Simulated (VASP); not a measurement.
# TiTe (P6_3/mmc) in VASP: settings compared, part 14 of 14

VASP 6.6.1. Earlier steps stand in the parts before.

## (206) Phonons, LDA

The input, POSCAR:

```
TiTe
1.0
    3.8420000000      0.0000000000      0.0000000000
   -1.9210000000      3.3272696013      0.0000000000
    0.0000000000      0.0000000000      6.4030000000
Te Ti
2 2
Direct
    0.6666666667      0.3333333333      0.7500000000
    0.3333333333      0.6666666667      0.2500000000
    0.0000000000      0.0000000000      0.5000000000
    0.0000000000      0.0000000000      0.0000000000
```

The input, INCAR.step1:

```
  ALGO = Normal
  EDIFF = 1E-8
  EDIFFG = -0.002
  ENCUT = 600
  GGA = CA
  IBRION = 2
  ISIF = 3
  ISMEAR = -1
  LASPH = T
  LCHARG = F
  LREAL = F
  LWAVE = F
  NELM = 60
  NSW = 40
  PREC = Accurate
  SIGMA = 0.05
```

The input, INCAR.step2:

```
  ALGO = Normal
  EDIFF = 1E-8
  ENCUT = 600
  GGA = CA
  IBRION = 8
  ISIF = 2
  ISMEAR = -1
  LASPH = T
  LCHARG = F
  LREAL = F
  LWAVE = F
  NELM = 60
  NSW = 1
  PREC = Accurate
  SIGMA = 0.05
```

The input, KPOINTS:

```
k-points
0
Gamma
  6 6 3
```

Potentials or basis: VASP PAW LDA potentials, release 64 (Te, Ti_sv).

Command:

```
> cat potpaw_LDA.64/Te/POTCAR potpaw_LDA.64/Ti_sv/POTCAR > POTCAR
> cp INCAR.step1 INCAR
> mpirun -np 1 vasp_std > vasp.out
> cp CONTCAR POSCAR
> cp INCAR.step2 INCAR
> mpirun -np 1 vasp_std > vasp.out
```

OUTCAR:

```text
EDIFF = 1E-8
   ENCUT = 600
   GGA = CA
   IBRION = 8
   ISIF = 2
   ISMEAR = -1
   LASPH = T
   LREAL = F
   NELM = 60
   NSW = 1
   PREC = Accurate

 ion  position               nearest neighbor table
   1  0.667  0.333  0.750-   3 2.73   4 2.73   3 2.73   4 2.73   3 2.73   4 2.73
   2  0.333  0.667  0.250-   3 2.73   4 2.73   3 2.73   4 2.73   3 2.73   4 2.73
   3  0.000  0.000  0.500-   1 2.73   2 2.73   2 2.73   1 2.73   1 2.73   2 2.73
   4  0.000  0.000  0.000-   1 2.73   2 2.73   2 2.73   1 2.73   1 2.73   2 2.73

  LATTYP: Found a hexagonal cell.
 ALAT       =     3.5887021339
 C/A-ratio  =     1.9895035592

  Lattice vectors:

 A1 = (   3.5887021339,   0.0000000000,   0.0000000000)
 A2 = (  -1.7943510670,   3.1079072145,   0.0000000000)
 A3 = (   0.0000000000,   0.0000000000,   7.1397356685)

Analysis of symmetry for initial positions (statically):
=====================================================================
 Subroutine PRICEL returns:
 Original cell was already a primitive cell.

 Routine SETGRP: Setting up the symmetry group for a
 hexagonal supercell.

 Subroutine GETGRP returns: Found 24 space group operations
 (whereof 12 operations were pure point group operations)
 out of a pool of 24 trial point group operations.

The static configuration has the point symmetry D_3d.
 The point group associated with its full space group is D_6h.

Analysis of symmetry for dynamics (positions and initial velocities):
=====================================================================
 Subroutine PRICEL returns:
 Original cell was already a primitive cell.

 Routine SETGRP: Setting up the symmetry group for a
 hexagonal supercell.

 Subroutine GETGRP returns: Found 24 space group operations
 (whereof 12 operations were pure point group operations)
 out of a pool of 24 trial point group operations.

The dynamic configuration has the point symmetry D_3d.
 The point group associated with its full space group is D_6h.

 Subroutine INISYM returns: Found 24 space group operations
 (whereof 12 operations are pure point group operations),
 and found     1 'primitive' translations

----------------------------------------------------------------------------------------

                                     Primitive cell

  volume of cell :      79.6320

  direct lattice vectors                    reciprocal lattice vectors
     3.588702134  0.000000000  0.000000000     0.278652271  0.160879964  0.000000000
    -1.794351067  3.107907215  0.000000000     0.000000000  0.321759927  0.000000000
[... 498 lines left out ...]
  energy-cutoff  :      600.00
  volume of cell :       79.63
      direct lattice vectors                 reciprocal lattice vectors
     3.588702134  0.000000000  0.000000000     0.278652271  0.160879964  0.000000000
    -1.794351067  3.107907215  0.000000000     0.000000000  0.321759927  0.000000000
     0.000000000  0.000000000  7.139735668     0.000000000  0.000000000  0.140061208

 POSITION                                       TOTAL-FORCE (eV/Angst)
 -----------------------------------------------------------------------------------
      1.79435      1.03597      5.35480        -0.000000      0.000000      0.000000
     -0.00000      2.07194      1.78493         0.000000      0.000000      0.000000
      0.00000      0.00000      3.56987        -0.000000     -0.000000      0.000000
      0.00000      0.00000      0.00000        -0.000000     -0.000000      0.000000
 -----------------------------------------------------------------------------------
    total drift:                               -0.000000      0.000000     -0.000000

  FREE ENERGIE OF THE ION-ELECTRON SYSTEM (eV)
  ---------------------------------------------------
  free  energy   TOTEN  =       -27.6170586859 eV

  energy  without entropy=      -27.5950477239  energy(sigma->0) =      -27.60605320

[... ionic steps 2 to 9 ...]

--------------------------------------- Ionic step       10  -------------------------------------------

------------------------ aborting loop because EDIFF is reached ----------------------------------------

[... ionic steps 11 to 11 ...]

--------------------------------------- Ionic step       12  -------------------------------------------

 Free energy of the ion-electron system (eV)
  ---------------------------------------------------
  ---------------------------------------------------
  free energy    TOTEN  =        -0.74810311 eV

  energy without entropy =       -0.74810311

------------------------ aborting loop because EDIFF is reached ----------------------------------------

 INTERNAL STRAIN TENSOR  FOR ION    3  DIRECTION 3   (eV/Angst):
 -----------------------------------------------------------------------------
    -0.00069  0.00000 -0.00000
     0.00000 -0.00069 -0.00000
     0.00000 -0.00000  0.00425

 INTERNAL STRAIN TENSOR FOR ION    4 for displacements in x,y,z  (eV/Angst):
          X           Y           Z          XY          YZ          ZX
  --------------------------------------------------------------------------------
  x     0.00000     0.00000     0.00000     0.00000     0.00000     0.00000
  y     0.00000     0.00000     0.00000     0.00000     0.00000     0.00000
  z     0.00000     0.00000     0.00000     0.00000     0.00000     0.00000

 SECOND DERIVATIVES (NOT SYMMETRIZED)
 ------------------------------------
               1X          1Y          1Z          2X          2Y          2Z          3X          3Y          3Z          4X          4Y          4Z
  1X    -7.720501    0.000000    0.000000    0.759192    0.000000    0.000000    3.480655    0.000000    0.000000    3.480655    0.000000    0.000000
  1Y    -0.000000   -7.720501    0.000000   -0.000000    0.759192    0.000000    0.000000    3.480655   -0.000000    0.000000    3.480655    0.000000
  1Z     0.000000    0.000000   -9.975964    0.000000    0.000000    3.336841    0.000000    0.000000    3.319562    0.000000   -0.000000    3.319562
  2X     0.759192    0.000000    0.000000   -7.720501    0.000000    0.000000    3.480655    0.000000    0.000000    3.480655    0.000000    0.000000
  2Y    -0.000000    0.759192    0.000000   -0.000000   -7.720501    0.000000    0.000000    3.480655   -0.000000    0.000000    3.480655    0.000000
  2Z     0.000000    0.000000    3.336841    0.000000    0.000000   -9.975964    0.000000    0.000000    3.319562    0.000000   -0.000000    3.319562
  3X     3.483682    0.000000    0.000000    3.483682    0.000000    0.000000   -8.121829    0.000000    0.000000    1.154465    0.000000    0.000000
  3Y     0.000000    3.483682    0.000000    0.000000    3.483682    0.000000    0.000000   -8.121829    0.000000    0.000000    1.154465    0.000000
  3Z     0.000000   -0.000000    3.364685   -0.000000   -0.000000    3.364685    0.000000    0.000000   -9.201850   -0.000000   -0.000000    2.472480
  4X     3.483682    0.000000    0.000000    3.483682    0.000000    0.000000    1.154465    0.000000    0.000000   -8.121829    0.000000    0.000000
  4Y     0.000000    3.483682    0.000000    0.000000    3.483682    0.000000    0.000000    1.154465    0.000000    0.000000   -8.121829    0.000000
  4Z     0.000000    0.000000    3.364685    0.000000    0.000000    3.364685    0.000000    0.000000    2.472480    0.000000    0.000000   -9.201850

 Eigenvectors and eigenvalues of the dynamical matrix
 ----------------------------------------------------

   1 f  =    7.719508 THz    48.503099 2PiTHz  257.495070 cm-1    31.925306 meV
             X         Y         Z           dx          dy          dz
      1.794351  1.035969  5.354802     0.000000   -0.000000    0.000000
     -0.000000  2.071938  1.784934     0.000000   -0.000000    0.000000
      0.000000  0.000000  3.569868     0.000000   -0.000000   -0.707107
      0.000000  0.000000  0.000000    -0.000000    0.000000    0.707107
[... 71 lines left out ...]
  12 f/i=    0.020566 THz     0.129219 2PiTHz    0.686000 cm-1     0.085053 meV
             X         Y         Z           dx          dy          dz
      1.794351  1.035969  5.354802    -0.000000    0.000000   -0.604076
     -0.000000  2.071938  1.784934    -0.000000    0.000000   -0.604076
      0.000000  0.000000  3.569868    -0.000000    0.000000   -0.367549
      0.000000  0.000000  0.000000    -0.000000    0.000000   -0.367549

--------------------------------------------------------------------------------------------------------

 ELASTIC MODULI CONTR FROM IONIC RELAXATION (kBar)
 Direction    XX          YY          ZZ          XY          YZ          ZX
 --------------------------------------------------------------------------------
 XX        -154.8981    154.8981     -0.0000      0.0000     -0.0000      0.0000
 YY         154.8981   -154.8981      0.0000     -0.0000      0.0000      0.0000
 ZZ          -0.0000      0.0000     -0.0000      0.0000     -0.0000      0.0000
 XY           0.0000     -0.0000      0.0000   -154.8981      0.0000      0.0000
 YZ          -0.0000      0.0000     -0.0000      0.0000     -0.0000      0.0000
 ZX           0.0000      0.0000      0.0000      0.0000      0.0000      0.0000
 --------------------------------------------------------------------------------
```

It took 9.2 min on 1 thread of Intel Xeon 6975P-C (Granite Rapids), shared host; peak memory 0.35 GiB.

Results:

```
Relaxed volume                                          : 19.91 Å³/atom
Relaxed cell                                            : a = 3.589 Å, b = 3.589 Å, c = 7.140 Å, α = 90.00°, β = 90.00°, γ = 120.00°
Space group after relaxing (to 0.05 Å)                  : P6_3/mmc (No. 194)
Highest phonon frequency at Γ, LO-TO splitting left out : 257 cm⁻¹
```

Step by step:
| step | energy change (eV) | largest force (eV/Å) | pressure (GPa) | volume (Å³) |
| --- | --- | --- | --- | --- |
| 1 | 0.0000 | 0.0000 | 0.75 | 81.85 |
| 2 | -0.0421 | 0.0000 | -1.08 | 82.97 |
| 3 | -0.0798 | 0.0000 | -3.98 | 84.82 |
| 4 | -0.0971 | 0.0000 | -3.96 | 84.60 |
| 5 | -0.1413 | 0.0000 | -3.82 | 83.92 |
| 6 | -0.1858 | 0.0000 | -3.53 | 82.41 |
| 7 | -0.2088 | 0.0000 | -1.99 | 81.14 |
| 8 | -0.2184 | 0.0000 | -0.09 | 79.73 |
| 9 | -0.2184 | 0.0000 | -0.01 | 79.67 |
| 10 | -0.2184 | 0.0000 | -0.01 | 79.67 |
| 11 | -0.2184 | 0.0000 | 0.00 | 79.65 |
| 12 | -0.2184 | 0.0000 | 0.02 | 79.61 |
| 13 | -0.2184 | 0.0000 | 0.01 | 79.63 |

Final structure:
```
Te Ti
1.0
     3.58870    0.00000    0.00000
    -1.79435    3.10791    0.00000
     0.00000    0.00000    7.13974
Te Ti
2 2
Cartesian
  1.7944 1.0360 5.3548
  0.0000 2.0719 1.7849
  0.0000 0.0000 3.5699
  0.0000 0.0000 0.0000
```

Phonon frequencies in cm⁻¹ (negative: imaginary):
```
              q point                                 frequencies
(0.000, 0.000, 0.000)  -1 0 0 134 134 168 229 230 230 233 233 257
```

Spin-orbit coupling is left out, which matters for the levels of Te.

## (207) The reference run

An earlier run on the cell as given: functional PBEsol; potentials or basis VASP PAW PBE potentials, release 64 (Te, Ti_sv); cutoff 520 eV; k mesh 8 × 8 × 4; occupations fermi-dirac, width 0.05 eV; no spin polarisation.

* Pressure: 3.5 GPa
* Band gap on the k mesh: none (metal or under the smearing width)
